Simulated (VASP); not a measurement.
Here is a VASP 6.6.1 calculation.

Contents of INCAR:

```
SYSTEM = GePt2
PREC     = Accurate       ! precision mode
ENCUT    = 520            ! plane-wave cutoff, eV
EDIFF    = 1E-6           ! SCF threshold, eV
ISMEAR   = 0              ! smearing method
SIGMA    = 0.1            ! smearing width, eV
LREAL    = .False.        ! projectors in reciprocal space
LASPH    = .True.         ! aspherical terms in the spheres
NELM     = 100            ! most SCF steps
ALGO     = Fast           ! electronic algorithm
ISIF     = 2              ! what is computed and relaxed
LWAVE    = .False.        ! write WAVECAR
LCHARG   = .False.        ! write CHGCAR
GGA      = PE             ! functional
NBANDS   = 61             ! bands
```

Contents of KPOINTS:

```
Automatic mesh
0
Gamma
  6 6 12
  0 0 0
```

Contents of POSCAR:

```
GePt2
1.0
    6.8148714024      0.0000000000      0.0000000000
   -3.4074357012      5.9018517580      0.0000000000
    0.0000000000      0.0000000000      3.5484609570
Ge Pt
3 6
Direct
    0.6666666667      0.3333333333      0.0000000000
    0.3333333333      0.6666666667      0.0000000000
    0.0000000000      0.0000000000      0.5000000000
    0.6226308235      0.0000000000      0.5000000000
    0.3773691765      0.3773691765      0.5000000000
    0.0000000000      0.6226308235      0.5000000000
    0.0000000000      0.2844377546      0.0000000000
    0.7155622454      0.7155622454      0.0000000000
    0.2844377546      0.0000000000      0.0000000000
```

Potentials or basis: VASP PAW PBE potentials, release 64 (Ge_d, Pt).

Command:

```console
$ cat potpaw_PBE.64/Ge_d/POTCAR potpaw_PBE.64/Pt/POTCAR > POTCAR
$ mpirun -np 1 vasp_std > vasp.out
```

Question: Predict the pressure.

Answer: 0.0 GPa.

Question: Predict the largest force.

Answer: 0.010 eV/Å.

Question: Predict the band gap on the k mesh.

Answer: None (metal or under the smearing width).

Forces on the atoms (eV/Å):
```
Ge   0.000  0.000  0.000
Ge   0.000  0.000  0.000
Ge   0.000  0.000  0.000
Pt  -0.005  0.000  0.000
Pt   0.002  0.004  0.000
Pt   0.002 -0.004  0.000
Pt   0.005 -0.009  0.000
Pt   0.005  0.009  0.000
Pt  -0.010  0.000  0.000
```

The run has no spin-orbit coupling, so splittings on Pt are missing.

Cost: the PBE single point behind this (9 atoms in its input) needed 4.8 min on one MPI rank of Intel Xeon 6975P-C (Granite Rapids). The host was shared with other jobs.
